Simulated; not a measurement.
# Step by step: GaFe3, atoms shaken at random, then relaxed with the cell

Level of theory: DFT, LDA, PAW with the program's default frozen-core files, scalar-relativistic.

Command: `dft run input.yaml --threads 1 --pin off --max-ram 6144MiB --backend cpu --events-out ev --progress --plain --runs-dir out` The run took 6.6 min on 1 thread of Intel(R) Xeon(R) Platinum 8259CL CPU @ 2.50GHz (Skylake/Cascade Lake), on a shared host.

```yaml
crystal:
  lattice:
    - [3.701, 0.0, 0.0]
    - [0.0, 3.701, 0.0]
    - [0.0, 0.0, 3.701]
  atoms:
    - { symbol: Ga, position: [0.0110973, -0.001131, 0.0056277] }
    - { symbol: Fe, position: [-0.00570687, 0.52168797, 0.49789553], spin: 3.0 }
    - { symbol: Fe, position: [0.51513294, -0.017707, 0.48758092], spin: 3.0 }
    - { symbol: Fe, position: [0.50542741, 0.50181442, 0.00998809], spin: 3.0 }
magnetization:
  spin_polarized: true
kpoints:
  mp_grid: { grid: [6, 6, 6] }
scf:
  occupations: { method: fermi_dirac, width: 0.05 }
hamiltonian:
  xc: lda
  pseudopotentials: { kind: paw }
output:
  forces: true
  stress: true
  efg: { contact_densities: true }
relax:
  f_tol: 0.01
  max_steps: 80
  cell: {}
```

The run is spin-polarised from parallel moments and ends with 6.49 μB in the cell; other orders may lie lower.

The cell comes from COD entry 1525230, which wasn't checked; take it as a given geometry. The listed cell was then made from it by scaling, straining or moving an atom.

The cutoff is 420 eV; energies and pressures of the walk include the program's estimate of the Pulay term. The PAW files were made with PBE; their cores are remade for this functional.

Each frame lists the cell vectors (Å), then Cartesian positions (Å) and forces (eV/Å). Free energies count from the first step, -16966.8165 eV.

The walk took 8 evaluations in all; steps that aren't listed are left out.

Step 1: E = 0.0 meV, P = -18.78 GPa

```
cell 3.7010 0.0000 0.0000 0.0000 3.7010 0.0000 0.0000 0.0000 3.7010
Ga    0.0411   -0.0042    0.0208    -0.001   0.341  -0.325
Fe   -0.0211    1.9308    1.8427     0.283  -0.737   0.161
Fe    1.9065   -0.0655    1.8045    -0.299   0.530   0.462
Fe    1.8706    1.8572    0.0370     0.017  -0.134  -0.297
```

Step 2: E = -465.1 meV, P = -4.44 GPa

```
cell 3.5822 0.0099 0.0005 0.0099 3.5694 -0.0018 0.0005 -0.0018 3.5799
Ga    0.0342    0.0114    0.0029    -0.030   0.085  -0.118
Fe    0.0059    1.8127    1.7873     0.204  -0.348   0.079
Fe    1.8265   -0.0241    1.7765    -0.163   0.332   0.218
Fe    1.8189    1.7944    0.0158    -0.011  -0.070  -0.178
```

Step 3:

```
cell 3.5435 0.0035 0.0000 0.0035 3.5274 -0.0007 0.0000 -0.0007 3.5413
Ga    0.0276    0.0131   -0.0040
Fe    0.0207    1.7627    1.7723
Fe    1.7938    0.0021    1.7753
Fe    1.7968    1.7688    0.0009
```

Step 4: E = -498.0 meV, P = 0.04 GPa

```
cell 3.5530 -0.0004 -0.0001 -0.0004 3.5428 0.0000 -0.0001 0.0000 3.5516
Ga    0.0231    0.0041    0.0010     0.000   0.000   0.000
Fe    0.0228    1.7755    1.7768     0.000   0.000   0.000
Fe    1.7995    0.0040    1.7768     0.000   0.000   0.000
Fe    1.7994    1.7753    0.0009     0.000   0.000   0.000
```

Task: Give the energy and forces of step 3.

Result: E = -494.1 meV, P = 2.08 GPa
```
Ga    0.0276    0.0131   -0.0040    -0.050  -0.130   0.083
Fe    0.0207    1.7627    1.7723     0.025   0.092  -0.037
Fe    1.7938    0.0021    1.7753     0.020  -0.004  -0.069
Fe    1.7968    1.7688    0.0009     0.005   0.042   0.023
```

Task: How does the relaxation end?

Result: It converges, with a = 3.549 Å, b = 3.549 Å, c = 3.549 Å, α = 90.00°, β = 90.00°, γ = 90.00° (conventional cell, space group Pm-3m). The last solve (on a basis chosen afresh for the final cell, so its energy is not quite comparable) gives E = -495.2 meV, P = 0.00 GPa:
```
cell 3.5490 0.0000 0.0000 0.0000 3.5487 0.0000 0.0000 0.0000 3.5490
Ga    0.0230    0.0041    0.0010     0.000   0.000   0.000
Fe    0.0230    1.7785    1.7755     0.000   0.000   0.000
Fe    1.7975    0.0041    1.7755     0.000   0.000   0.000
Fe    1.7975    1.7785    0.0010     0.000   0.000   0.000
```
